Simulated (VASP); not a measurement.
Set up this calculation in VASP 6.6.1, as the native input.

```
Task                   : single point
Functional             : PBE
Potentials or basis    : VASP PAW PBE potentials, release 64 (Ba_sv, H)
Cutoff                 : 520 eV
k mesh                 : 12 × 12 × 12
Occupations            : gaussian, width 0.1 eV
Spin                   : no spin polarisation
Dipole correction      : no
Further INCAR settings : ALGO = Normal; EDIFF = 1e-07; NBANDS = 12
```

The structure of BaH lies in POSCAR:

```
BaH
1.0
    0.0000000000      2.9042630301      2.9042630301
    2.9042630301      0.0000000000      2.9042630301
    2.9042630301      2.9042630301      0.0000000000
Ba H
1 1
Direct
    0.0000000000      0.0000000000      0.0000000000
    0.5000000000      0.5000000000      0.5000000000
```

The cell isn't the ideal one: Cs -> Ba on all its sites, cell and atoms relaxed.

These files were run (other wordings do the same):

INCAR

```
ALGO     = Normal         # electronic algorithm
EDIFF    = 1E-7           # SCF threshold, eV
ENCUT    = 520            # plane-wave cutoff, eV
GGA      = PE             # functional
ISIF     = 2              # what is computed and relaxed
ISMEAR   = 0              # smearing method
LASPH    = T              # aspherical terms in the spheres
LCHARG   = T              # write CHGCAR
LELF     = T              # ELF
LREAL    = F              # projectors in reciprocal space
LVHAR    = T            
LWAVE    = F              # write WAVECAR
NBANDS   = 12             # bands
NELM     = 100            # most SCF steps
PREC     = Accurate       # precision mode
SIGMA    = 0.1            # smearing width, eV
```

KPOINTS

```
k-points
0
Gamma
  12 12 12
```

Potentials or basis: VASP PAW PBE potentials, release 64 (Ba_sv, H).

Run with:

```bash
$ cat potpaw_PBE.64/Ba_sv/POTCAR potpaw_PBE.64/H/POTCAR > POTCAR
$ mpirun -np 1 vasp_std > vasp.out
```

Results of the run:

```json
{
  "Pressure": "0.4 GPa",
  "Band gap on the k mesh": "none (metal or under the smearing width)"
}
```

It took 25 s on 1 thread of Intel(R) Xeon(R) Platinum 8259CL CPU @ 2.50GHz (Skylake/Cascade Lake) (shared host), peak memory 0.2 GiB.
